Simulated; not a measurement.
# CaSi2 under changes of volume

One of the cells (22.449 Å³/atom); the others are scaled copies at fixed shape and fractional positions:

```
Ca Si
1.0
     1.91913    1.10801    5.27851
    -1.91913    1.10801    5.27851
     0.00000   -2.21602    5.27851
Ca Si
1 2
Cartesian
  0.0000 0.0000 0.0000
  0.0000 0.0000 3.1171
  0.0000 0.0000 12.7185
```

The cell is a database's computed one.

```yaml
Program: an electronic-structure code
Functional: PBE
Potentials_or_basis: built-in PAW
Cutoff: "420 eV (not typed: the program's choice for these potentials)"
k_mesh: 8 × 8 × 8
Occupations: fermi-dirac, width 0.05 eV
Spin: no spin polarisation
```

| volume (Å³/atom) | energy over the lowest point (meV/atom) | pressure (GPa) | largest force (eV/Å) |
| --- | --- | --- | --- |
| 21.102 | 21.48 | 5.0 | 0.302 |
| 21.551 | 9.90 | 3.3 | 0.229 |
| 22.000 | 2.89 | 1.7 | 0.163 |
| 22.449 | 0.00 | 0.3 | 0.102 |
| 22.898 | ? | ? | ? |
| 23.347 | 4.98 | -2.1 | 0.004 |
| 23.796 | 12.16 | -3.1 | 0.050 |

Question: What does the run at 22.898 Å³/atom give?

Answer: Energy over the lowest point 0.81 meV/atom; pressure -0.9 GPa; largest force 0.047 eV/Å.

Worked out: A Birch-Murnaghan fit of order 3 (a polynomial in V^(-2/3)) to the other rows has its minimum at 22.57 Å³/atom with B0 = V·E''(V) = 65 GPa and B' = 4.2 at fixed shape and positions, which overstates the stiffness. It gives 0.82 meV/atom at 22.898 Å³/atom, against the run's 0.81, and -dE/dV = -0.9 GPa, against -0.9.

Energies are extrapolated to zero smearing.

Timing: 7 timed runs behind this (PBE single point; inputs of 3 atoms) took 4.3 to 7.7 s of wall time each (median 6.5 s), on one thread of Intel Xeon at 2.3 GHz. Launch command: `dft run input.yaml --threads 1 --pin off --max-ram 3584MiB --backend cpu --events-out ev --progress --plain --runs-dir out`. The hosts were shared, so the times are rough. The program was a development build.
